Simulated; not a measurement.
Theory: DFT PBE, scalar-relativistic, plane waves, PAW. All cells share a 420 eV cutoff and Γ-centred k meshes spaced at most about 0.3 Å⁻¹ (about 0.25 or finer for metals, 2π included). No spin polarisation in the final relaxations.

All energies are static (0 K, no zero-point motion).

Two forms of BW were relaxed alike.

1.

```xyz
4
Lattice="1.5897 -4.2527 0.0000 1.5897 4.2527 0.0000 0.0000 0.0000 3.1037" Properties=species:S:1:pos:R:3 pbc="T T T"
B     1.5897    3.7344    0.7759
B     1.5897   -3.7344    2.3278
W     1.5897    1.2302    0.7759
W     1.5897   -1.2302    2.3278
```

2.

```xyz
2
Lattice="3.1262 0.0000 0.0000 0.0000 3.1262 0.0000 0.0000 0.0000 2.6778" Properties=species:S:1:pos:R:3 pbc="T T T"
B     1.5631    1.5631    0.0000
W     0.0000    0.0000    0.0000
```

Task: Which form is favoured at zero pressure, and by what margin per atom?

Result: Cell 1 is lower, by 1.14 eV/atom. Cell 1 has the CrB type, space group Cmcm (No. 63), 10.5 Å³/atom and no gap on its mesh; cell 2 has space group P4/mmm (No. 123), 13.1 Å³/atom and no gap. Counting B atoms around W (those within 1.25 times the shortest such distance or 1.15 times the sum of covalent radii), cell 1 has W 7 and cell 2 has W 4. Cell 1 holds B–B chains (shortest 1.87 Å); in cell 2 the shortest B–B distance is 2.68 Å. The denser one is the lower, and pressure would at first widen the difference. Origin: cell 1 is a Materials Project cell, relaxed; cell 2 was invented. The part of the Crystallography Open Database at hand lists BW in space group No. 141, which no cell shown has.

These runs have no spin–orbit coupling, which can matter for W. A magnetic state wasn't ruled out in cells without spin, among them P4/mmm. With atoms moved at random, Cmcm came back. Other cells relaxed within their symmetry can be saddle points.

Cost: of two of the runs behind this (PBE cell relaxation; inputs of 2 to 4 atoms), the shorter took 1.7 min of wall time and the longer 3.2 min, on one thread of Intel Xeon Platinum 8259CL (Skylake/Cascade Lake). Launch command: `dft run input.yaml --threads 1 --pin off --max-ram 2560MiB --backend cpu --events-out ev --progress --plain --runs-dir out`. The hosts were shared with other jobs. The program was a development build.
